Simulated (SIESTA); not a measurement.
# CuCl under changes of volume

One of the cells (21.675 Å³/atom); the others are scaled copies at fixed shape and fractional positions:

```
Cu Cl
1.0
     3.93589    0.00000    0.00000
    -1.96795    3.40858    0.00000
     0.00000    0.00000    6.46252
Cu Cl
2 2
Direct
  0.66667 0.33333 0.50000
  0.33333 0.66667 0.00000
  0.66667 0.33333 0.88500
  0.33333 0.66667 0.38500
```

- Program: SIESTA 5.4.2
- Functional: PBEsol
- Potentials or basis: PseudoDojo 0.4 standard (PBEsol files)
- Basis: DZP (energy shift 0.003 Ry; two zetas on semicore shells)
- Grid cutoff: 800 Ry
- Energy shift: 0.003 Ry
- k mesh: 8 × 8 × 4
- Occupations: fermi-dirac, width 0.05 eV
- Spin: no spin polarisation

| volume (Å³/atom) | energy over the lowest point (meV/atom) | pressure (GPa) | gap on the mesh (eV) | largest force (eV/Å) |
| --- | --- | --- | --- | --- |
| 19.975 | 0.00 | -2.8 | 0.88 | 0.131 |
| 20.400 | 8.60 | -3.7 | 0.83 | 0.109 |
| 20.825 | 19.48 | -4.5 | 0.79 | 0.090 |
| 21.675 | ? | ? | ? | ? |
| 22.100 | 62.65 | -6.2 | 0.67 | 0.045 |
| 22.525 | 79.84 | -6.7 | 0.64 | 0.032 |

Question: What does the run at 21.675 Å³/atom give?

Answer: Energy over the lowest point 46.73 meV/atom; pressure -5.7 GPa; gap on the mesh 0.71 eV; largest force 0.059 eV/Å.

Worked out: A Birch-Murnaghan fit of order 3 (a polynomial in V^(-2/3)) to the other rows has no minimum within the range. It gives 46.73 meV/atom at 21.675 Å³/atom, against the run's 46.73, and -dE/dV = -5.7 GPa, against -5.7. A straight line through the other rows of the gap, of slope -1.99 eV per unit of ln V (its deformation potential), gives 0.71 eV, against the run's 0.71.

Energies are extrapolated to zero smearing.

Caveats: short orbitals over semicore shells can move pressures by several GPa; the basis of atomic orbitals isn't converged, which shifts pressures, moduli and gaps.

A mesh can miss the band edges.

Time and hardware: 6 timed runs behind this (PBEsol single point; inputs of 4 atoms) took 40 to 42 s of wall time each (median 41 s), on one thread of Intel Xeon Platinum 8488C (Sapphire Rapids). Launch command of the longest: `siesta < CuCl.fdf > CuCl.out 2>&1`. The hosts were shared with other jobs.
